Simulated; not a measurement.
A plane-wave DFT run (scalar-relativistic PAW potentials unless the input names others): input and command.

```yaml
crystal:
  lattice:
    - [-1.2217177403, 1.2217177403, 1.2217177403]
    - [1.2217177403, -1.2217177403, 1.2217177403]
    - [1.2217177403, 1.2217177403, -1.2217177403]
  atoms:
    - { symbol: Be, position: [0.0, 0.0, 0.0], spin: 2.0 }
basis:
  ecutwfc: 420
kpoints:
  mp_grid: { grid: [24, 24, 24] }
hamiltonian:
  xc: pbesol
scf:
  occupations: { method: gaussian, width: 0.1 }
  max_iter: 80
output:
  forces: true
  eigenvalues: true
  stress: true
```

```bash
dft run input.yaml --threads 1 --pin off --max-ram 1331MiB --backend cpu --events-out ev --progress --plain --runs-dir out
```

Task: What is wrong with this input?

Result: The program refuses it, because of a moment without spin polarisation (crystal.atoms[0].spin: not typed → 2.0). Without that key it is accepted.

Abridged log:
```
Error: inconsistent input (magnetization.spin_polarized): false but per-atom `spin:`, `per_species`, `initial_magnetization`, `magnetic_field`, or `spin_locking` is set
```